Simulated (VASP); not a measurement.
Wanted: the native input for a VASP 6.6.1 run.

| Quantity | Value |
| --- | --- |
| Task | single point |
| Functional | PBE |
| Potentials or basis | VASP PAW PBE potentials, release 64 (Rb_sv, H) |
| Cutoff | 520 eV |
| k mesh | 6 × 6 × 6 |
| Occupations | gaussian, width 0.02 eV |
| Spin | no spin polarisation |
| Dipole correction | no |
| Further INCAR settings | ALGO = Normal; EDIFF = 1e-07; NBANDS = 12 |

The structure of RbH lies in POSCAR:

```
RbH
1.0
    0.0000000000      3.0250370378      3.0250370378
    3.0250370378      0.0000000000      3.0250370378
    3.0250370378      3.0250370378      0.0000000000
Rb H
1 1
Direct
    0.0000000000      0.0000000000      0.0000000000
    0.5000000000      0.5000000000      0.5000000000
```

These files were run (other wordings do the same):

INCAR

```
PREC     = Accurate       # precision mode
ENCUT    = 520            # plane-wave cutoff, eV
EDIFF    = 1E-7           # SCF threshold, eV
ISMEAR   = 0              # smearing method
SIGMA    = 0.02           # smearing width, eV
LREAL    = F              # projectors in reciprocal space
LASPH    = T              # aspherical terms in the spheres
NELM     = 100            # most SCF steps
ALGO     = Normal         # electronic algorithm
ISIF     = 2              # what is computed and relaxed
LWAVE    = F              # write WAVECAR
LCHARG   = F              # write CHGCAR
GGA      = PE             # functional
NBANDS   = 12             # bands
```

KPOINTS

```
Automatic mesh
0
Gamma
  6 6 6
```

Potentials or basis: VASP PAW PBE potentials, release 64 (Rb_sv, H).

Run with:

```bash
$ cat potpaw_PBE.64/Rb_sv/POTCAR potpaw_PBE.64/H/POTCAR > POTCAR
$ mpirun -np 1 vasp_std > vasp.out
```

Results of the run:

```json
{
  "Pressure": "0.0 GPa",
  "Band gap on the k mesh": "2.92 eV, direct"
}
```

Run time: 8.4 s on 1 thread of Intel(R) Xeon(R) Platinum 8259CL CPU @ 2.50GHz (Skylake/Cascade Lake), with other jobs on the host, peak memory 0.17 GiB.
